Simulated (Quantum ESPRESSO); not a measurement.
LiBr in Quantum ESPRESSO: the effect of functional

LiBr:

```
Br Li
1.0
     0.00000    2.75065    2.75065
     2.75065    0.00000    2.75065
     2.75065    2.75065    0.00000
Br Li
1 1
Direct
  0.50000 0.50000 0.50000
  0.00000 0.00000 0.00000
```

Alike in all runs:

| Quantity | Value |
| --- | --- |
| Program | Quantum ESPRESSO 7.5 |
| Task | dielectric tensor |
| Cutoff | 1007 eV |
| Density cutoff | 4027 eV |
| k mesh | 6 × 6 × 6, shifted |
| Occupations | fermi-dirac, width 0.05 eV |
| Spin | no spin polarisation |

```csv
functional,potentials or basis,pressure (GPa),dielectric constant (mean)
LDA,PseudoDojo 0.4.1 SR LDA standard,?,?
PBEsol,PseudoDojo 0.4.1 SR PBEsol standard,-1.3,3.48
WC,PseudoDojo 0.4.1 SR PBE standard,-1.1,3.49
BLYP,PseudoDojo 0.4.1 SR PBE standard,1.8,3.35
AM05,PseudoDojo 0.4.1 SR PBE standard,-0.3,3.44
```

**Question.** What does the run with functional LDA give?

**Answer.** Pressure -2.8 GPa; dielectric constant 3.50 mean.

Caveats: the potentials were made for another functional, which shifts forces and pressure (some runs).

Runs at the PBE level aren't shown here.

Run times: 5 timed runs behind this (inputs of 2 atoms) took 1.8 to 2.1 min of wall time each (median 2 min), on one thread of Arm Neoverse V2. The hosts were shared, so the times are rough.
